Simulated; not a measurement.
# ScCuO2: the cost of one run

Computed with an electronic-structure code (DFT, levels as named, plane waves, PAW, unless a step's input says otherwise).

### Step 1. The system as given

It takes space group P6_3/mmc (No. 194, hexagonal). Conventional cell: a = 3.215 Å, b = 3.215 Å, c = 11.386 Å, α = 90.00°, β = 90.00°, γ = 120.00°. Sc (site symmetry -3m) is surrounded by 6 O at 2.12 Å. Cu (site symmetry -6m2) is surrounded by 2 O at 1.83 Å. O (site symmetry 3m) is surrounded by 1 Cu at 1.83 Å and 3 Sc at 2.12 Å.

Coordinates:

```
Sc Cu O
1.0
     3.21460    0.00000    0.00000
    -1.60730    2.78393    0.00000
     0.00000    0.00000   11.38570
Sc Cu O
2 2 4
Cartesian
  0.0000 0.0000 5.6928
  0.0000 0.0000 0.0000
  0.0000 1.8560 2.8464
  1.6073 0.9280 8.5393
  0.0000 1.8560 1.0165
  1.6073 0.9280 6.7094
  0.0000 1.8560 4.6763
  1.6073 0.9280 10.3692
```

### Step 2. Relaxation with PBE

The input, input.yaml:

```yaml
crystal:
  lattice:
    - [3.2146, 0.0, 0.0]
    - [-1.6073, 2.78392526, 0.0]
    - [0.0, 0.0, 11.3857]
  atoms:
    - { symbol: Sc, position: [0.0, 0.0, 0.5] }
    - { symbol: Sc, position: [0.0, 0.0, 0.0] }
    - { symbol: Cu, position: [0.33333333, 0.66666667, 0.25] }
    - { symbol: Cu, position: [0.66666667, 0.33333333, 0.75] }
    - { symbol: O, position: [0.33333333, 0.66666667, 0.08928] }
    - { symbol: O, position: [0.66666667, 0.33333333, 0.58928] }
    - { symbol: O, position: [0.33333333, 0.66666667, 0.41072] }
    - { symbol: O, position: [0.66666667, 0.33333333, 0.91072] }
  symmetry: { tolerance: 0.0003 }
hamiltonian:
  xc: pbe
  pseudopotentials: { kind: paw, paw: { folder: soft_1 } }
basis:
  ecutwfc: 420
magnetization:
  spin_polarized: false
scf:
  occupations: { method: fermi_dirac, width: 0.02 }
kpoints:
  mp_grid: { grid: [12, 12, 4], shift: [0, 0, 0] }
output:
  forces: true
  stress: true
  eigenvalues: true
relax:
  max_steps: 60
  cell: {}
```

On the command line:

```sh
$ dft run input.yaml --threads 2 --pin off --max-ram 5632MiB --backend cpu --events-out ev --progress --plain --runs-dir out
```

Q: Estimate wall time and peak memory on 2 threads of Intel Xeon Platinum 8488C (Sapphire Rapids), shared host.

About 62 s, with a peak of 0.62 GiB.
